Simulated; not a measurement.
# Calculated gradients and hyperfine constants around a point defect for AlN with vanadium replacing Al

Defect: vanadium replacing Al, neutral cell, 48 atoms; a supercell of AlN (wurtzite type, P6_3mc) built from a COD entry (the entry's cell lengths or inner coordinates differ somewhat from later room-temperature determinations), with all atoms left at the host's positions.

```
V Al N
1.0
     9.33900    0.00000    0.00000
    -3.11300    5.39187    0.00000
     0.00000    0.00000    9.96200
V Al N
1 23 24
Direct
  0.11111 0.33333 0.00000
  0.11111 0.33333 0.50000
  0.11111 0.83333 0.00000
  0.11111 0.83333 0.50000
  0.44444 0.33333 0.00000
  0.44444 0.33333 0.50000
  0.44444 0.83333 0.00000
  0.44444 0.83333 0.50000
  0.77778 0.33333 0.00000
  0.77778 0.33333 0.50000
  0.77778 0.83333 0.00000
  0.77778 0.83333 0.50000
  0.22222 0.16667 0.25000
  0.22222 0.16667 0.75000
  0.22222 0.66667 0.25000
  0.22222 0.66667 0.75000
  0.55556 0.16667 0.25000
  0.55556 0.16667 0.75000
  0.55556 0.66667 0.25000
  0.55556 0.66667 0.75000
  0.88889 0.16667 0.25000
  0.88889 0.16667 0.75000
  0.88889 0.66667 0.25000
  0.88889 0.66667 0.75000
  0.11111 0.33333 0.19000
  0.11111 0.33333 0.69000
  0.11111 0.83333 0.19000
  0.11111 0.83333 0.69000
  0.44444 0.33333 0.19000
  0.44444 0.33333 0.69000
  0.44444 0.83333 0.19000
  0.44444 0.83333 0.69000
  0.77778 0.33333 0.19000
  0.77778 0.33333 0.69000
  0.77778 0.83333 0.19000
  0.77778 0.83333 0.69000
  0.22222 0.16667 0.44000
  0.22222 0.16667 0.94000
  0.22222 0.66667 0.44000
  0.22222 0.66667 0.94000
  0.55556 0.16667 0.44000
  0.55556 0.16667 0.94000
  0.55556 0.66667 0.44000
  0.55556 0.66667 0.94000
  0.88889 0.16667 0.44000
  0.88889 0.16667 0.94000
  0.88889 0.66667 0.44000
  0.88889 0.66667 0.94000
```

Atoms are numbered from 1 in the order listed; like atoms form one site, named after its first atom.

The defect sits at fractional position (0.1111, 0.3333, 0.0000).

Computed with an electronic-structure code: DFT, PBE, plane waves and PAW, scalar-relativistic, collinear spin, 420 eV cutoff, Γ-centred 3×4×2 k-points, Fermi–Dirac smearing 0.01 eV. Start moments as typed (μB): 2 on each V, none on the rest.

V_zz is the principal component of the electric field gradient with the largest magnitude, η = (V_xx − V_yy)/V_zz and C_Q = eQV_zz/h.

Moments used: Q(51V) = -52.00 mb; Q(14N) = 20.44 mb; Q(27Al) = 146.6 mb.

A_iso = (2μ₀/3) g_e μB g_N μN ρ_s(0)/(2S h), the Fermi-contact part, from the all-electron spin density at the nucleus; none is given for heavy atoms that carry spin.

The last gradient column comes from a run on the pure host: its own cell of 4 atoms at the same lattice, PBE, 12×12×7 k-points, atoms as given. Small differences can come from the two k-meshes. Its pressure is 4 GPa.

Q: What gradients do the nuclei at and around the defect feel?

A: The cell carries 2 unpaired electrons (S = 1).

```csv
site,atoms alike,distance (Å),to the next image (Å),V_zz (10²¹ V/m²),η,C_Q (MHz),V_zz (η) in the pure host,m (μB),A_iso (MHz)
V,1,0.00,6.23,-0.49,0.06,0.619,Al 0.25 (0.00),1.31,-107.2 (51V)
N25,1,1.89,6.51,-0.69,0.02,-0.341,-0.050 (0.00),0.00,-3.5 (14N)
N46,1,1.89,6.51,-0.70,0.42,-0.347,-0.050 (0.00),0.00,-3.3 (14N)
N38,2,1.89,4.79,-0.72,0.49,-0.357,-0.050 (0.00),0.00,-3.1 (14N)
Al21,1,3.07,6.94,0.30,0.28,1.07,0.25 (0.00),0.00,6.7 (27Al)
Al22,1,3.07,6.94,0.35,0.13,1.24,0.25 (0.00),0.00,13.8 (27Al)
Al4,1,5.87,5.87,0.28,0.02,0.992,0.25 (0.00),0.00,1.1 (27Al)
N41,1,6.47,6.47,-0.045,0.01,-0.022,-0.050 (0.00),0.00,0.1 (14N)
```

The nearest sites are listed, then the nearest (where missing) and the farthest of each element: 8 of 43 sites, with |V_zz| up to 0.35 on the others.

Against the pure host, among the host's own atoms, the gradient tensor moves most on N38 at 1.89 Å, by 0.74 along its most changed direction (V_zz from -0.050 to -0.72, now along another axis); on N41, the farthest listed (6.47 Å), it moves by 0.01. On N46 and N38 the largest value lies along another axis than in the host, so the two V_zz can't be compared directly.

The impurity has 4 N at 1.89 Å; also 1 N at 3.09 Å.

The defect repeats with the cell of 48 atoms, so it feels its images. Al4 and N41 lie about as near to a second image as to the first, so V_zz and η there (zeros too) aren't those beside a lone defect. The shape of the repeated cell lowers the symmetry of the defect's site from 3m to 1, so η and the spread among like neighbours partly reflect the cell. With a gap of 0.8 eV on this mesh, small gradients can still move by 0.1 × 10²¹ V/m² or more as the k-mesh gets denser. The cell keeps the host's lattice, and with the defect in it the PBE pressure is 5 GPa. The neighbours have not yet relaxed around the defect (largest force 1.8 eV/Å), and relaxing can change the values around it severalfold. Semilocal functionals spread defect spins too far and underestimate core polarisation. Measured constants also hold orbital terms, which on transition-metal ions can be as large as the contact part and opposite in sign.

Timing: of two timed runs behind this (inputs of 4 to 48 atoms), the shorter took 9.8 s of wall time and the longer 73 s, on 1 to 4 threads of Arm Neoverse N1 or Intel Xeon 6975P-C (Granite Rapids). Launch command of the longer: `dft run input.yaml --threads 4 --pin off --max-ram 8192MiB --backend cpu --events-out ev --progress --plain --runs-dir out`. The machines were shared, and the program was a development build.
